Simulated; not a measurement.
# TbAs (Fm-3m): single point with PBE

Aim: the single point of TbAs with PBE.

All numbers are computed with an electronic-structure code; they aren't measurements. Logs are shortened: lines on timing, memory, paths and dates and some standing lists are left out, and cuts for length are marked.

### 1 Starting point

Symmetry: Fm-3m, No. 225, cubic system. The conventional cell has a = 5.824 Å, b = 5.824 Å, c = 5.824 Å, α = 90.00°, β = 90.00°, γ = 90.00°. Around Tb (site symmetry m-3m) lie 6 As at 2.91 Å. As (site symmetry m-3m) has 6 Tb at 2.91 Å as nearest neighbours.

### 2 Single point, PBE, collinear spin, ferromagnetic start

input.yaml reads:

```yaml
crystal:
  lattice:
    - [0.0, 2.912, 2.912]
    - [2.912, 0.0, 2.912]
    - [2.912, 2.912, 0.0]
  atoms:
    - { symbol: Tb, position: [0.5, 0.5, 0.5], spin: 7.5 }
    - { symbol: As, position: [0.0, 0.0, 0.0] }
hamiltonian:
  xc: pbe
  pseudopotentials: { kind: paw }
magnetization:
  spin_polarized: true
kpoints:
  mp_grid: { grid: [8, 8, 8] }
scf:
  occupations: { method: fermi_dirac, width: 0.05 }
output:
  forces: true
  stress: true
  eigenvalues: true
  write_density: true
  write_potential: true
  elf: true
  volumetric_format: npy
```

Potentials or basis: built-in PAW.

Launch:

```sh
> dft run input.yaml --threads 2 --pin off --max-ram 5120MiB --backend cpu --events-out ev --progress --plain --runs-dir out
```

Log:

```text
Warning: where an SCF of this run starts from atoms to list the orders of its open shells, Tb (site 0, from 0) starts with 5.55 μB on its 4f shell and 0.55 μB on its 5d shell, in the place of the 7.50 μB that the deck gives it: its open shells can hold no more by Hund's first rule. To start from spheres of the given moment, type scf.initial_density.shell_occupations: []
Warning: RAYON_NUM_THREADS=2 ignored (pool sized by the plan → 2); use --threads N
Engine: dft, aarch64-unknown-linux-gnu
Pseudopotentials: kind: paw
Pseudopotential: Tb, paw, valence charge 19, recommended cutoff 420 eV (normal), Tb.paw
Pseudopotential: As, paw, valence charge 15, recommended cutoff 420 eV (normal), As.paw
Functional definition: PBE
  parameter kappa = 0.804
  parameter beta = 0.06672455060314922
  exchange = pbe_x(kappa = kappa, mu = beta*pi^2/3)
  correlation = pbe_c(beta = beta)
Crystal: 2 atoms, lattice volume = 49.386 Å³
Basis set: ecut = 420 eV, 941 PW (Γ), exchange–correlation on 60×60×60 points (8 copies of the dense FFT grid, shifted against one another)
Bands: 25, of which v1, the nominal top of the filled ones, is band 17 counted from 1 (16 counted from 0)
Symmetry: 48 space group operations
Space group: Fm-3m (ITA 225), of the structure as read, at distance tolerance 3.7e-5 Å
Magnetic group: BNS 225.116 (UNI 1618), of the structure as read, at distance tolerance 3.7e-5 Å
k-points: 29 of 512
Non-local potential: Tb, projectors of the file, l = 0: 3, l = 1: 2, l = 2: 2, l = 3: 3
Non-local potential: As, projectors of the file, l = 0: 2, l = 1: 2, l = 2: 3, l = 3: 1
PAW form: soft (Blöchl's): semilocal exchange-correlation on the pseudo side does not see the compensation charge
PAW one-centre angular grid: Tb, 590 points (default); XC on 64 Gauss nodes
PAW one-centre angular grid: As, 590 points (default); XC on 64 Gauss nodes
Initial density: superposition of atomic densities (chi_scale 0.1, normalization cell)
Starting moments: Σ|m| = 7.5 μB on 1 of 2 sites
Initial wavefunctions: pseudopotential atomic-orbital guess
Functional: x = pbe(κ = 0.804, μ = 0.2195149727645171), c = pbe(β = 0.06672455060314922)
SCF iter   1: F=—  HF=-14804.447843 eV  |F-HF|=—  |Δ(HF+E_count)|=         —  Δρ=4.23e-2 (↑1.66e-2 ↓4.23e-2)  dr2=1.58e0  dr2_m=1.95e-1  M=5.950 μB ∫|m|=5.950 μB  β_m=0.30  ethr=3.10e-3  ⟨swp⟩=5.9  Hψ=5831  notcnv=0
Mixer restart at iter 1: flushing history
preconditioner: auto → Kerker (q_TF=auto, 2.564 Å⁻¹)  [metal: Δε(μ)=0.014 eV  Ē_g=11.429 eV  σ=0.050 eV  W_gap=0.07  n_scr=14 (ndim 8)  ℏωp=24.8 eV  f_vac=0.000  D(μ)=2.12/eV (n_scr^D=14)]
spin=Collinear: Kerker preconditioning applied to the charge; magnetization (m = ρ↑ − ρ↓) channel mixes plain (no charge-response kernel on spin).
SCF iter   2: F=—  HF=-14803.603002 eV  |F-HF|=—  |Δ(HF+E_count)|=   8.45e-1  Δρ=3.14e-2 (↑1.41e-2 ↓3.14e-2)  dr2=8.37e-1  dr2_m=1.40e-1  M=5.954 μB ∫|m|=5.954 μB  β_m=0.64  ethr=3.10e-3  ⟨swp⟩=2.6  Hψ=2601  notcnv=0  defer=13
SCF iter   3: F=—  HF=-14803.355503 eV  |F-HF|=—  |Δ(HF+E_count)|=   2.47e-1  Δρ=1.85e-2 (↑8.17e-3 ↓1.85e-2)  dr2=3.77e-1  dr2_m=1.31e-2  M=6.010 μB ∫|m|=6.010 μB  β_m=0.55  ethr=2.46e-3  ⟨swp⟩=3.3  Hψ=2597  notcnv=0  defer=19
SCF iter   4: F=—  HF=-14802.720707 eV  |F-HF|=—  |Δ(HF+E_count)|=   6.35e-1  Δρ=3.41e-3 (↑2.48e-3 ↓3.41e-3)  dr2=1.35e-2  dr2_m=6.91e-4  M=6.000 μB ∫|m|=6.001 μB  β_m=0.78  ethr=1.11e-3  ⟨swp⟩=3.1  Hψ=3183  notcnv=0  defer=21
SCF iter   5: F=—  HF=-14802.713616 eV  |F-HF|=—  |Δ(HF+E_count)|=   7.09e-3  Δρ=9.12e-4 (↑7.93e-4 ↓9.12e-4)  dr2=1.45e-3  dr2_m=6.36e-5  M=6.001 μB ∫|m|=6.003 μB  β_m=0.74  ethr=3.96e-5  ⟨swp⟩=2.0  Hψ=3231  notcnv=0  defer=37
SCF iter   6: F=—  HF=-14802.713420 eV  |F-HF|=—  |Δ(HF+E_count)|=         —  Δρ=1.60e-2 (↑4.86e-4 ↓1.60e-2)  dr2=2.16e-2  dr2_m=2.88e-2  M=5.994 μB ∫|m|=6.011 μB  β_m=0.74  ethr=4.27e-6  ⟨swp⟩=2.0  Hψ=2491  notcnv=0  defer=37
Mixer restart at iter 6: flushing history
iteration 6: the lowest order of the open f orbitals that was found in this iteration's bands is taken; the next order that was found lies 72 meV over it there
SCF iter   7: F=—  HF=-14802.834787 eV  |F-HF|=—  |Δ(HF+E_count)|=         —  Δρ=5.19e-3 (↑8.08e-4 ↓5.19e-3)  dr2=3.75e-3  dr2_m=3.41e-3  M=5.987 μB ∫|m|=6.005 μB  β_m=0.74  ethr=4.27e-6  ⟨swp⟩=3.9  Hψ=3379  notcnv=0  defer=38
Mixer restart at iter 7: flushing history
SCF iter   8: F=—  HF=-14802.849267 eV  |F-HF|=—  |Δ(HF+E_count)|=         —  Δρ=2.30e-3 (↑4.25e-4 ↓2.30e-3)  dr2=6.06e-4  dr2_m=6.06e-4  M=5.989 μB ∫|m|=6.013 μB  β_m=0.74  ethr=4.27e-6  ⟨swp⟩=2.0  Hψ=2754  notcnv=0  defer=38
Mixer restart at iter 8: flushing history
SCF iter   9: F=—  HF=-14802.852267 eV  |F-HF|=—  |Δ(HF+E_count)|=   3.00e-3  Δρ=1.33e-3 (↑1.79e-4 ↓1.33e-3)  dr2=4.03e-4  dr2_m=1.81e-4  M=5.986 μB ∫|m|=6.015 μB  β_m=0.87  ethr=1.78e-6  ⟨swp⟩=2.5  Hψ=2469  notcnv=0  defer=42
SCF iter  10: F=—  HF=-14802.853906 eV  |F-HF|=—  |Δ(HF+E_count)|=   1.64e-3  Δρ=7.31e-4 (↑7.31e-4 ↓5.86e-4)  dr2=6.30e-4  dr2_m=4.53e-6  M=5.987 μB ∫|m|=6.019 μB  β_m=0.65  ethr=1.18e-6  ⟨swp⟩=2.5  Hψ=3040  notcnv=0  defer=45
SCF iter  11: F=—  HF=-14802.853320 eV  |F-HF|=—  |Δ(HF+E_count)|=   5.86e-4  Δρ=9.92e-5 (↑5.52e-5 ↓9.92e-5)  dr2=8.34e-6  dr2_m=1.28e-6  M=5.985 μB ∫|m|=6.019 μB  β_m=0.79  ethr=1.18e-6  ⟨swp⟩=2.0  Hψ=2994  notcnv=0  defer=45
SCF iter  12: F=—  HF=-14802.853326 eV  |F-HF|=—  |Δ(HF+E_count)|=   5.84e-6  Δρ=5.69e-5 (↑3.27e-5 ↓5.69e-5)  dr2=2.59e-6  dr2_m=4.34e-7  M=5.985 μB ∫|m|=6.019 μB  β_m=0.85  ethr=2.45e-8  ⟨swp⟩=2.5  Hψ=2244  notcnv=0  defer=45
SCF iter  13: F=—  HF=-14802.853327 eV  |F-HF|=—  |Δ(HF+E_count)|=   1.25e-6  Δρ=1.32e-5 (↑1.07e-5 ↓1.32e-5)  dr2=4.81e-7  dr2_m=1.63e-9  M=5.985 μB ∫|m|=6.019 μB  β_m=0.77  ethr=7.61e-9  ⟨swp⟩=2.0  Hψ=2326  notcnv=0  defer=45
SCF iter  14: F=—  HF=-14802.853327 eV  |F-HF|=—  |Δ(HF+E_count)|=   2.17e-7  Δρ=1.10e-5 (↑5.56e-6 ↓1.10e-5)  dr2=6.28e-8  dr2_m=1.66e-8  M=5.985 μB ∫|m|=6.019 μB  β_m=0.89  ethr=1.42e-9  ⟨swp⟩=2.1  Hψ=2371  notcnv=0  defer=45
SCF iter  15: F=—  HF=-14802.853327 eV  |F-HF|=—  |Δ(HF+E_count)|=   7.92e-8  Δρ=3.67e-6 (↑1.15e-6 ↓3.67e-6)  dr2=5.92e-9  dr2_m=1.47e-9  M=5.985 μB ∫|m|=6.019 μB  β_m=0.94  ethr=1.85e-10  ⟨swp⟩=2.5  Hψ=2345  notcnv=0  defer=45
SCF iter  16: F=-14802.853327 eV  HF=-14802.853327 eV  |F-HF|=2.45e-8  |Δ(HF+E_count)|=   1.44e-8  Δρ=7.39e-6 (↑7.42e-7 ↓7.39e-6)  dr2=2.68e-8  dr2_m=5.40e-9  M=5.985 μB ∫|m|=6.019 μB  ethr=1.74e-11  ⟨swp⟩=10.4  Hψ=8706  notcnv=0
SCF 1 converged in 16 iterations: F = -14802.853327 eV  dr2 = 2.68e-8
SCF converged after 16 iterations
Magnetization: 5.9850 μB (19.9925 up, 14.0075 down)
Absolute magnetization: 6.0178 μB (∫|ρ↑−ρ↓|, with the PAW one-centre terms)
Spin contamination: 0.0276 ħ² per cell (⟨S²⟩ above its minimum at these occupations)
Per-site moments (μB) at R_I (Å): [(5.900498985819078, 1.2012), (-0.014480318507893513, 1.2012)]
Free energy (F): -14802.853327 eV
Harris-Foulkes:  -14802.853327 eV  (|F-HF|=2.45e-8)
Internal energy: -14802.839717 eV  (E = F + TS)
E sigma→0 (E₀):  -14802.846522 eV
Entropy (-TS):   -0.013610 eV (-6.805 meV/atom)
Fermi energy:    12.143529 eV
--- Per-component energies (eV) ---
  E_band       = -211.165087
  E_kinetic    = 458.480225
  E_local      = -4359.629392  (includes V_loc(G=0)·N_el)
  E_nonlocal   = -10.131960
  E_hartree    = 2017.275808
  E_xc         = -270.595374
  E_vxc        = -287.077903  (∫ρ·V_xc dr)
  E_paw        = -8548.931428  (= ΣΔE_a)
  E_vpaw       = -47.366230  (= ΣTr[D̂ρ^β])
  E_aug_tail   = 0.000005  (compensation charges beyond the density's cutoff)
  E_ewald      = -4089.307601
  E_smearing   = -0.013610  (= −TS)
  E_closure    = -0.000000  (closes the sum)
  Σ components = -14802.853327   (vs F -14802.853327, Δ=0.00e0)
--- Forces (eV/Å), atoms counted from 1 ---
  atom   1  Tb     0.00000000    -0.00000000     0.00000000
  atom   2  As    -0.00000000     0.00000000     0.00000000
  max |Σ_I F_I| component: 7.39e-29 eV/Å
--- Stress (GPa, compression-positive) ---
        1.305818      -0.000000      -0.000000
       -0.000000       1.305818      -0.000000
       -0.000000      -0.000000       1.305818
  P = ⅓ Tr σ = 1.3058 GPa (13.058 kbar)
--- Band table (eV; the first three rows and the last of 58) ---
  k-point 0 ↑: bands = ["-33.8395", "-22.2355", "-22.2355", "-22.2211", "-22.2211", "-22.2211", "-10.3662", "-10.3662", "-10.3662", "1.2005", "7.7435", "7.7435", "7.7435", "7.9263", "7.9263", "7.9263", "8.8372", "12.8914", "12.8914", "12.8914", "13.5794", "13.5794", "13.5794", "14.3002", "14.3002"]
  k-point 1 ↑: bands = ["-33.8382", "-22.2356", "-22.2356", "-22.2211", "-22.2210", "-22.2210", "-10.4014", "-10.3684", "-10.3684", "1.3807", "7.7372", "7.7540", "7.7540", "7.9192", "7.9192", "7.9266", "8.8418", "11.4910", "11.9751", "11.9751", "13.8956", "13.8956", "14.0078", "15.4401", "15.4401"]
  k-point 2 ↑: bands = ["-33.8349", "-22.2359", "-22.2359", "-22.2210", "-22.2208", "-22.2208", "-10.4845", "-10.3735", "-10.3735", "1.8564", "7.7238", "7.7833", "7.7833", "7.9034", "7.9034", "7.9273", "8.8521", "9.7747", "10.9632", "10.9632", "14.3590", "14.5818", "14.5818", "17.2975", "17.2975"]
  k-point 28 ↓: bands = ["-31.2209", "-22.2392", "-22.2376", "-22.2244", "-22.2244", "-22.2235", "-8.6491", "-8.6491", "-8.5890", "2.4505", "9.9113", "10.1382", "10.1382", "11.9915", "12.3441", "12.3441", "12.4050", "12.7832", "12.7832", "12.9547", "15.6020", "15.6020", "16.6606", "17.7864", "17.9601"]
```

It took 8.8 s on 2 threads of Arm Neoverse V1, shared host; peak memory 0.42 GiB.

What came out:

* Free energy: -14802.8533 eV
* Pressure: 1.3 GPa
* Band gap on the k mesh: none (metal or under the smearing width)
* Net moment: 5.99 μB per cell
* Absolute moment: 6.02 μB per cell
* Site moments: Tb +5.90; As -0.01 μB

Caveat: the magnetic or orbital state may not be the lowest; spin-orbit coupling is left out, which moves the levels of the heavy elements; without U or exact exchange the f levels are misplaced, which can close gaps and shift moments and volumes. The state reached can hang on the start; a lower one may exist.
